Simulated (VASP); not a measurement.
# SiRu (Pm-3m) in VASP: a series of runs

The runs below take SiRu through single point, with PBE.

All numbers are computed with VASP 6.6.1; they aren't measurements. Logs are shortened: lines on timing, memory, paths and dates and some standing lists are left out, and cuts for length are marked.

## 1. The crystal as given

Symmetry: Pm-3m, No. 221, cubic system. Conventional cell: a = 2.916 Å, b = 2.916 Å, c = 2.916 Å, α = 90.00°, β = 90.00°, γ = 90.00°. Around Ru (site symmetry m-3m) lie 8 Si at 2.53 Å. Si (site symmetry m-3m) is surrounded by 8 Ru at 2.53 Å.

The cell comes from a database or a generator and needn't be the stable form of this composition.

## 2. Single point, PBE

Contents of INCAR:

```
PREC     = Accurate       # precision mode
ENCUT    = 400            # plane-wave cutoff, eV
EDIFF    = 1E-7           # SCF threshold, eV
ISMEAR   = 1              # smearing method
SIGMA    = 0.15           # smearing width, eV
LREAL    = False          # projectors in reciprocal space
LASPH    = False          # aspherical terms in the spheres
NELM     = 100            # most SCF steps
ALGO     = Normal         # electronic algorithm
ISIF     = 2              # what is computed and relaxed
LWAVE    = False          # write WAVECAR
LCHARG   = False          # write CHGCAR
GGA      = PE             # functional
NBANDS   = 16             # bands
ADDGRID  = False
```

Contents of KPOINTS:

```
regular mesh
0
Gamma
  12 12 12
```

Contents of POSCAR:

```
SiRu
1.0
    2.9161240700      0.0000000000      0.0000000000
    0.0000000000      2.9161240700      0.0000000000
    0.0000000000      0.0000000000      2.9161240700
Ru Si
1 1
Direct
    0.0000000000      0.0000000000      0.0000000000
    0.5000000000      0.5000000000      0.5000000000
```

Potentials or basis: VASP PAW PBE potentials, release 64 (Ru_pv, Si).

The run is started by

```console
$ cat potpaw_PBE.64/Ru_pv/POTCAR potpaw_PBE.64/Si/POTCAR > POTCAR
$ mpirun -np 1 vasp_std > vasp.out
```

OUTCAR:

```text
PREC = Accurate
   ENCUT = 400
   EDIFF = 1E-7
   ISMEAR = 1
   LREAL = False
   LASPH = False
   NELM = 100
   ISIF = 2
   GGA = PE

 Found     84 irreducible k-points:

 Following reciprocal coordinates:
            Coordinates               Weight
  0.000000  0.000000  0.000000      1.000000
  0.083333  0.000000  0.000000      6.000000
  0.166667  0.000000  0.000000      6.000000
  0.250000  0.000000  0.000000      6.000000
  0.333333  0.000000  0.000000      6.000000
  0.416667  0.000000  0.000000      6.000000
   k-points           NKPTS =     84   k-points in BZ     NKDIM =     84   number of bands    NBANDS=     16
   number of dos      NEDOS =    301   number of ions     NIONS =      2
   total plane-waves  NPLWV =   8000
   dimension x,y,z NGX =    20 NGY =   20 NGZ =   20
   dimension x,y,z NGXF=    40 NGYF=   40 NGZF=   40
   ions per type =               1   1
   NGX,Y,Z   is equivalent  to a cutoff of  11.40, 11.40, 11.40 a.u.
   NGXF,Y,Z  is equivalent  to a cutoff of  22.80, 22.80, 22.80 a.u.
 SYSTEM =  unknown system
   PREC   = accura    normal or accurate (medium, high low for compatibility)
   ISTART =      0    job   : 0-new  1-cont  2-samecut
   ICHARG =      2    charge: 1-file 2-atom 10-const
   ISPIN  =      1    spin polarized calculation?
   LNONCOLLINEAR =      F non collinear calculations
   LSORBIT =      F    spin-orbit coupling
   LASPH  =      F    aspherical Exc in radial PAW
   ENCUT  =  400.0 eV  29.40 Ry    5.42 a.u.   4.76  4.76  4.76*2*pi/ulx,y,z
   NELM   =    100;   NELMIN=  2; NELMDL= -5     # of ELM steps
   EDIFF  = 0.1E-06   stopping-criterion for ELM
   LREAL  =      F    real-space projection
   EDIFFG = 0.1E-05   stopping-criterion for IOM
   NSW    =      0    number of steps for IOM
   IBRION =     -1    ionic relax: 0-MD 1-quasi-New 2-CG
   NFREE  =      0    steps in history (QN), initial steepest desc. (CG)
   ISIF   =      2    stress and relaxation
   ISYM   =      2    0-nonsym 1-usesym 2-fastsym
   POTIM  = 0.5000    time-step for ionic-motion
   TEBEG  =    0.0;   TEEND  =   0.0 temperature during run
   PSTRESS=    0.0 pullay stress
   NELECT =      18.0000    total number of electrons
   NUPDOWN=      -1.0000    fix difference up-down
   EMIN   =  10.00;   EMAX   =-10.00  energy-range for DOS
   EFERMI =   0.00;   METHOD = LEGACY
   ISMEAR =     1;   SIGMA  =   0.15  broadening in eV -4-tet -1-fermi 0-gaus
   EFERMI_NEDOS =   21; number of points for ismear=-14 and -15
   IALGO  =     38    algorithm
   IMIX   =      4    mixing-type and parameters
     AMIX     =   0.40;   BMIX     =  1.00
     AMIX_MAG =   1.60;   BMIX_MAG =  1.00
  volume/ion in A,a.u.               =      12.40        83.67
  Fermi-wavevector in a.u.,A,eV,Ry     =   1.471272  2.780301 29.451737  2.164642
  Thomas-Fermi vector in A             =   2.586428
   LORBIT       =      0    0 simple, 1 ext, 2 COOP (PROOUT), +10 PAW based schemes
   GGA     = PE    functional components
   LHFCALC =     F    Hartree Fock is set to
   AEXX    =    0.0000 exact exchange contribution
   IVDW    =     0    specifies the selected vdW correction
   LEPSILON=     F    determine dielectric tensor
   LRPA    =     F    only Hartree local field effects (RPA)
 non-spin polarized calculation
 Methfessel and Paxton  Order N= 1 SIGMA  =   0.15
  energy-cutoff  :      400.00
  volume of cell :       24.80
 maximum number of plane-waves:       468
 NGX is ok and might be reduce to    20
   NGX =  9   NGY =  9   NGZ =  9

 number of electron      18.0000012 magnetization

 Free energy of the ion-electron system (eV)
  ---------------------------------------------------
  ext. energy  EPLUGINS =         0.00000000
  ---------------------------------------------------
  free energy    TOTEN  =       -15.89266358 eV

  energy without entropy =      -15.89205850  energy(sigma->0) =      -15.89246189

 E-fermi :  13.4852     XC(G=0): -13.2476

 val. band max:       13.4765747877   @ k =   0.5000   0.4167   0.2500
 cond. band min:      13.5812454770   @ k =   0.5000   0.4167   0.2500
 fundamental gap:      0.1046706893
 Fermi energy:        13.4851802095

 k-point     1 :       0.0000    0.0000    0.0000
  band No.  band energies     occupation
      1     -29.4104      2.00000
      2     -29.4104      2.00000
      3     -29.4104      2.00000
      4       0.2314      2.00000
      5       8.3110      2.00000
      6       8.3110      2.00000
[... 8 lines left out ...]
     15      24.4655      0.00000
     16      25.0178      0.00000

 k-point     2 :       0.0833    0.0000    0.0000
  band No.  band energies     occupation
      1     -29.4296      2.00000
      2     -29.4087      2.00000
      3     -29.4087      2.00000
      4       0.3675      2.00000
      5       8.3218      2.00000
      6       8.3671      2.00000
[... 8 lines left out ...]
     15      24.4692      0.00000
     16      25.4861      0.00000

 k-point     3 :       0.1667    0.0000    0.0000
  band No.  band energies     occupation
      1     -29.4812      2.00000
      2     -29.4037      2.00000
      3     -29.4037      2.00000
      4       0.7681      2.00000
      5       8.2574      2.00000
      6       8.5263      2.00000
[... 8 lines left out ...]
     15      24.4730      0.00000
     16      27.0448      0.00000

 k-point     4 :       0.2500    0.0000    0.0000
  band No.  band energies     occupation
      1     -29.5515      2.00000
      2     -29.3974      2.00000
      3     -29.3974      2.00000
      4       1.4112      2.00000
      5       7.8717      2.00000
      6       8.7597      2.00000
[... 8 lines left out ...]
     15      24.4746      0.00000
     16      27.6135      0.00000

 k-point     5 :       0.3333    0.0000    0.0000
  band No.  band energies     occupation
      1     -29.6213      2.00000
      2     -29.3910      2.00000
      3     -29.3910      2.00000
      4       2.2614      2.00000
      5       7.0310      2.00000
      6       9.0155      2.00000
[... 8 lines left out ...]
     15      24.4746      0.00000
     16      25.8491      0.00000

 k-point     6 :       0.4167    0.0000    0.0000
  band No.  band energies     occupation
      1     -29.6723      2.00000
      2     -29.3864      2.00000
      3     -29.3864      2.00000
      4       3.2544      2.00000
      5       5.9260      2.00000
      6       9.2203      2.00000
[... 8 lines left out ...]
     15      24.1914      0.00000
     16      24.1914      0.00000

 [... further k-points ...]
[... 5 lines left out ...]
  --------------------------------------------------------------------------------------
  -------------------------------------------------------------------------------------
  Total        0.7711235      0.7711235      0.7711235      0.0000000     -0.0000000      0.0000000
  in kB       49.8214673     49.8214673     49.8214673      0.0000000     -0.0000000      0.0000000
  external PRESSURE =      49.8214673 kB  Pullay stress =       0.0000000 kB

 VOLUME and BASIS-vectors are now :
 -----------------------------------------------------------------------------
  energy-cutoff  :      400.00
  volume of cell :       24.80
      direct lattice vectors                 reciprocal lattice vectors
     2.916124070  0.000000000  0.000000000     0.342920938  0.000000000  0.000000000
     0.000000000  2.916124070  0.000000000     0.000000000  0.342920938  0.000000000
     0.000000000  0.000000000  2.916124070     0.000000000  0.000000000  0.342920938

 POSITION                                       TOTAL-FORCE (eV/Angst)
 -----------------------------------------------------------------------------------
      0.00000      0.00000      0.00000         0.000000      0.000000      0.000000
      1.45806      1.45806      1.45806         0.000000      0.000000      0.000000
 -----------------------------------------------------------------------------------
    total drift:                                0.000000      0.000000      0.000000

  FREE ENERGIE OF THE ION-ELECTRON SYSTEM (eV)
  ---------------------------------------------------
  free  energy   TOTEN  =       -15.8926635755 eV

  energy  without entropy=      -15.8920585049  energy(sigma->0) =      -15.89246189
```

Run time: 8.2 s. Hardware: 1 thread of Intel Xeon 6975P-C (Granite Rapids), shared host; peak memory 0.13 GiB.

These settings aren't checked as converged: the numbers below hold their error.

What came out:

| Property | Result |
| --- | --- |
| Free energy | -15.8927 eV |
| Pressure | 5.0 GPa |
| Band gap on the k mesh | none (metal or under the smearing width) |

## 3. Single point, PBE

Contents of INCAR:

```
PREC     = Normal         # precision mode
ENCUT    = 400            # plane-wave cutoff, eV
EDIFF    = 1E-4           # SCF threshold, eV
ISMEAR   = 1              # smearing method
SIGMA    = 0.15           # smearing width, eV
LREAL    = Auto         
LASPH    = True           # aspherical terms in the spheres
NELM     = 100            # most SCF steps
ALGO     = Normal         # electronic algorithm
ISIF     = 2              # what is computed and relaxed
LWAVE    = False          # write WAVECAR
LCHARG   = False          # write CHGCAR
GGA      = PE             # functional
NBANDS   = 16             # bands
ADDGRID  = False
```

KPOINTS is that of step 2.

POSCAR is that of step 2.

Potentials or basis: VASP PAW PBE potentials, release 64 (Ru_pv, Si).

The run is started by

```console
$ cat potpaw_PBE.64/Ru_pv/POTCAR potpaw_PBE.64/Si/POTCAR > POTCAR
$ mpirun -np 1 vasp_std > vasp.out
```

Wall time 3.8 s (1 thread of Intel Xeon 6975P-C (Granite Rapids), shared host); peak memory 0.12 GiB.

These settings aren't checked as converged: the numbers below hold their error.

What came out:

- Free energy: -15.8957 eV
- Pressure: 5.5 GPa
- Band gap on the k mesh: none (metal or under the smearing width)

## 4. Single point, PBE

Contents of INCAR:

```
PREC     = Accurate       # precision mode
ENCUT    = 300            # plane-wave cutoff, eV
EDIFF    = 1E-7           # SCF threshold, eV
ISMEAR   = 1              # smearing method
SIGMA    = 0.15           # smearing width, eV
LREAL    = False          # projectors in reciprocal space
LASPH    = True           # aspherical terms in the spheres
NELM     = 100            # most SCF steps
ALGO     = Normal         # electronic algorithm
ISIF     = 2              # what is computed and relaxed
LWAVE    = False          # write WAVECAR
LCHARG   = False          # write CHGCAR
GGA      = PE             # functional
NBANDS   = 16             # bands
ADDGRID  = False
```

Contents of KPOINTS:

```
regular mesh
0
Gamma
  14 14 14
```

POSCAR is that of step 3.

The run is started by

```console
$ cat potpaw_PBE.64/Ru_pv/POTCAR potpaw_PBE.64/Si/POTCAR > POTCAR
$ mpirun -np 1 vasp_std > vasp.out
```

Run time: 5.5 s. Hardware: 1 thread of Intel Xeon 6975P-C (Granite Rapids), shared host; peak memory 0.12 GiB.

The run converged, but some of its settings lie outside the range that counts as converged, so its numbers aren't taken as properties of the crystal.

What came out:

| Quantity | Value |
| --- | --- |
| Free energy | -15.8868 eV |
| Pressure | 4.8 GPa |
| Band gap on the k mesh | none (metal or under the smearing width) |

Caveat: the cutoff is under 1.25 times the usual one of these potentials, so pressure, stress and relaxed cells hold a basis-set (Pulay) error.

## 5. Single point, PBE

Changes to INCAR since step 4:

```diff
@@ -1,3 +1,3 @@
 PREC     = Accurate       # precision mode
-ENCUT    = 300            # plane-wave cutoff, eV
+ENCUT    = 600            # plane-wave cutoff, eV
 EDIFF    = 1E-7           # SCF threshold, eV
```

Contents of KPOINTS:

```
regular mesh
0
Gamma
  10 10 10
```

POSCAR is that of step 4.

The run is started by

```console
$ cat potpaw_PBE.64/Ru_pv/POTCAR potpaw_PBE.64/Si/POTCAR > POTCAR
$ mpirun -np 1 vasp_std > vasp.out
```

Run time: 9.4 s. Hardware: 1 thread of Intel Xeon 6975P-C (Granite Rapids), shared host; peak memory 0.15 GiB.

These settings aren't checked as converged: the numbers below hold their error.

Results:

| Quantity | Value |
| --- | --- |
| Free energy | -15.9099 eV |
| Pressure | 5.6 GPa |
| Band gap on the k mesh | none (metal or under the smearing width) |

## 6. The reference run

An earlier run on the cell as given: functional PBE; potentials or basis VASP PAW PBE potentials, release 64 (Ru_pv, Si); cutoff 520 eV; k mesh 9 × 9 × 9; occupations fermi-dirac, width 0.05 eV; no spin polarisation.

- Pressure: 5.7 GPa
- Band gap on the k mesh: none (metal or under the smearing width)
